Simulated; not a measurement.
## MgCuAs: levels along high-symmetry lines

```xyz
6
Lattice="3.9610 0.0000 0.0000 0.0000 3.9610 0.0000 0.0000 0.0000 6.2380" Properties=species:S:1:pos:R:3 pbc="T T T"
Mg    1.9805    0.0000    1.5595
Mg    0.0000    1.9805    4.6785
Cu    0.0000    0.0000    0.0000
Cu    1.9805    1.9805    0.0000
As    1.9805    0.0000    4.1483
As    0.0000    1.9805    2.0897
```

Atom numbers follow the list: Mg1, Mg2, Cu3, Cu4, As5, As6.

The geometry is COD entry 9008319, unchecked; take it as a test cell.

The calculation used an electronic-structure code, DFT, PBE, all-electron LAPW, scalar-relativistic.

Sampling and basis: a Γ-centred 8×8×5 k mesh, Fermi–Dirac smearing of 0.03 eV, basis error target 1 meV/atom, no spin polarisation.

Points in fractions of the reciprocal vectors of this cell: Γ (0, 0, 0), X (0, 0.5, 0), M (0.5, 0.5, 0), Z (0, 0, 0.5), R (0, 0.5, 0.5), A (0.5, 0.5, 0.5). The path joins them by straight lines in the order Γ–X–M–Γ–Z–R–A–Z–X; legs that retrace an earlier one aren't tabulated. Energies are in eV from the Fermi level.

List the levels at M between -20 and 6 eV.

-10.52 (×2), -5.89 (×2), -4.46 (×2), -3.97 (×2), -3.31 (×2), -3.08 (×2), -3.00 (×2), -2.76 (×2), -2.57 (×2), -0.42 (×2), 0.13 (×2).

List the levels at X between -20 and 6 eV.

-11.11 (×2), -5.60 (×2), -4.82 (×2), -3.67 (×2), -3.58 (×2), -3.51 (×2), -3.28 (×2), -2.83 (×2), -0.60 (×2), 2.06 (×2), 2.95 (×2), 4.80 (×2).

List the levels at Z between -20 and 6 eV.

-12.26, -11.20, -5.96, -4.83, -4.20 (×2), -4.13, -3.59, -3.30, -3.18 (×2), -3.13, -2.87, -2.53, -1.45 (×2), -1.22 (×2), 0.93, 1.65, 2.39, 2.51, 4.03, 4.15 (×2).

What is the band gap?

none: bands cross the Fermi level, a metal.

The run behind this (6 atoms in its input) took 32 s of wall time on 2 threads (processor not recorded). The program was a development build.
